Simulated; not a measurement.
**Zr (P6_3/mmc) under several functionals**

**What was measured.**

A printed reference work, data compilation reports, for a bulk crystal of Zr at 298.15 K: lattice constant a 3.232 Å; lattice constant c 5.147 Å.

Plane-wave DFT with scalar-relativistic PAW potentials. The same structure was relaxed (cell and atoms, symmetry kept) in separate runs at each level. No spin polarisation.

```tsv
level	cutoff (eV)	k mesh	V (Å³/atom)	a (Å)	c (Å)
PBEsol	420	15×15×8	22.458	3.183	5.118
PBE	420	15×15×8	23.384	3.232	5.170
r2SCAN	500	15×15×8	23.509	3.247	5.149
```

**Question.** Where does PBE+D3(BJ) (420 eV, k mesh 15×15×8) fall?

**Answer.** V (Å³/atom) 22.444, a (Å) 3.183, c (Å) 5.115. Its volume is the smallest of the set. The usual order of volumes, PBEsol < PBE, holds here (22.458, 23.384 Å³/atom). As a rule PBEsol, built on the gradient expansion of slowly varying densities, lies between LDA and PBE; PBE's stronger gradient term for exchange weakens bonds. Adding D3 to PBE changes the volume by -4.0 %; the term is attractive, so it pulls cells in. In metals the pairwise form ignores screening by the conduction electrons and often pulls in too far. r2SCAN lies 0.5 % over PBE in volume.

For PBE: Against the measured lattice constant a of Zr, 3.232 Å (298.15 K; a printed reference work, data compilation), the calculated 3.232 Å is off by 0.0 %. That is within the rounding of the quoted value. Measured lattice constant c of Zr: 5.147 Å (298.15 K; a printed reference work, data compilation). This calculation gives 5.170 Å (+0.4 %). The calculations are for 0 K without zero-point motion, and in metals axial ratios are sensitive to mesh and smearing.

Wall times with 2 atoms in the input: PBEsol cell relaxation, 5.9 s on 2 threads; PBE+D3(BJ) cell relaxation, 8.8 s on 2 threads; PBE cell relaxation, 15 s on one thread; r2SCAN cell relaxation, 43 s on 2 threads. They ran on Arm Neoverse V1 (where recorded). Each time covers all that its run computed. Some hosts were shared, so the times are rough. The program was a development build.
